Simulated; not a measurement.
# In2Te3: one candidate structure, part 2 of 2

Where does In2Te3 go from the start given, structure listed in a database for this formula (R-3m, No. 166)?

DFT PBE, scalar-relativistic, plane waves, PAW.

**4. Changed: xc pbesol, mixing.algorithm msr1, mixing.beta 0.3, mixing.ndim 16, ecutwfc left out**

Input file input.yaml:

```yaml
crystal:
  lattice:
    - [2.1709131083, 1.2533772675, 9.7516430772]
    - [-2.1709131083, 1.2533772675, 9.7516430772]
    - [0.0, -2.506754535, 9.7516430772]
  atoms:
    - { symbol: In, position: [0.5995385828, 0.5995385828, 0.5995385828] }
    - { symbol: In, position: [0.4004614172, 0.4004614172, 0.4004614172] }
    - { symbol: Te, position: [0.2146060389, 0.2146060389, 0.2146060389] }
    - { symbol: Te, position: [0.7853939611, 0.7853939611, 0.7853939611] }
    - { symbol: Te, position: [0.0, 0.0, 0.0] }
kpoints:
  mp_grid: { grid: [12, 12, 12] }
hamiltonian:
  xc: pbesol
scf:
  occupations: { method: gaussian, width: 0.1 }
  mixing: { algorithm: msr1, beta: 0.3, ndim: 16 }
output:
  forces: true
  eigenvalues: true
  stress: true
```

Launch:

```
> dft run input.yaml --threads 1 --pin off --max-ram 2560MiB --backend cpu --events-out ev --progress --plain --runs-dir out
```

The log of the run (excerpt; [...] marks lines left out):

```text
Warning: RAYON_NUM_THREADS=1 ignored (pool sized by the plan → 1); use --threads N
[...]
Pseudopotentials: kind: paw
Pseudopotential: In, paw, valence charge 13, recommended cutoff 420 eV (normal), In.paw
Pseudopotential: Te, paw, valence charge 16, recommended cutoff 420 eV (normal), Te.paw
Functional definition: PBEsol
[...]
Crystal: 5 atoms, lattice volume = 159.204 Å³
Basis set: ecut = 420 eV, 3147 PW (Γ), FFT grids on a1−a3, a2−a3, a3, exchange–correlation on 60×60×144 points (8 copies of the dense FFT grid, shifted against one another)
Bands: 45, of which v1, the nominal top of the filled ones, is band 37 counted from 1 (36 counted from 0)
Symmetry: 12 space group operations
Space group: R-3m (ITA 166), of the structure as read, at distance tolerance 5.4e-5 Å
k-points: 189 of 1728
[...]
SCF iter   1: F=—  HF=-31756.507704 eV  |F-HF|=—  |Δ(HF+E_count)|=         —  Δρ=3.14e-3  dr2=2.85e-2  ethr=1.77e-3  ⟨swp⟩=7.3  Hψ=34374  notcnv=0  defer=71
[...]
SCF iter   8: F=-31756.495240 eV  HF=-31756.495240 eV  |F-HF|=3.00e-8  |Δ(HF+E_count)|=   8.83e-7  Δρ=4.93e-6  dr2=2.94e-8  ethr=1.35e-10  ⟨swp⟩=9.3  Hψ=47143  notcnv=0
[...]
SCF converged after 8 iterations
Free energy (F): -31756.495240 eV
[...]
E sigma→0 (E₀):  -31756.491928 eV
Entropy (-TS):   -0.006622 eV (-1.324 meV/atom)
Fermi energy:    8.143186 eV
[...]
--- Forces (eV/Å), atoms counted from 1 ---
  atom   1  In    -0.00000000    -0.00000000    -0.01838759
  atom   2  In     0.00000000     0.00000000     0.01838759
  atom   3  Te     0.00000000     0.00000000     0.10040129
  atom   4  Te    -0.00000000    -0.00000000    -0.10040129
  atom   5  Te     0.00000000     0.00000000     0.00000000
[...]
--- Stress (GPa, compression-positive) ---
       -2.508461       0.000000       0.000000
        0.000000      -2.508461      -0.000000
        0.000000      -0.000000      -2.522731
  P = ⅓ Tr σ = -2.5132 GPa (-25.132 kbar)
--- Band table (eV; the first three rows and the last of 189) ---
[...]
```

It took 1.8 min on 1 thread of Arm Neoverse V1, shared host; peak memory 1 GiB.

| run | ending | energy change | pressure (GPa) | gap (eV) | force (eV/Å) | cycles | time |
| --- | --- | --- | --- | --- | --- | --- | --- |
| step 3 | converged | - | 0.0 | 0.00 | 0.01 | - | 6.9 min |
| variant | converged | not comparable | -2.5 | 0.00 | 0.10 | 8 | 1.8 min |

Total energies don't compare across a change of functional; the pressure goes from 0.0 to -2.5 GPa and the largest force goes from 0.01 to 0.10 eV/Å. At this fixed cell a lower pressure means that this functional prefers a smaller volume than the reference.

**5. Results**

The summary covers parts 1 to 2. Changes of volume or cell count from the first structure of part 1.

Formation energies count from the elements, computed with the same settings in runs not shown here.

```
                          quantity                                                                        value
               cell (conventional)  a = 4.342 Å, b = 4.342 Å, c = 29.255 Å, α = 90.00°, β = 90.00°, γ = 120.00°
                       space group                                                               R-3m (No. 166)
                            volume                                                                31.84 Å³/atom
                   gap on the mesh                                                                 none (metal)
formation energy from the elements                                                               -0.247 eV/atom
```

In words: The space group stayed R-3m, and from the first guess the volume went from 32.06 to 31.84 Å³/atom. With -0.25 eV/atom it lies under the elements, which doesn't yet make it stable against other compounds of them. The runs treat Te without spin-orbit coupling.
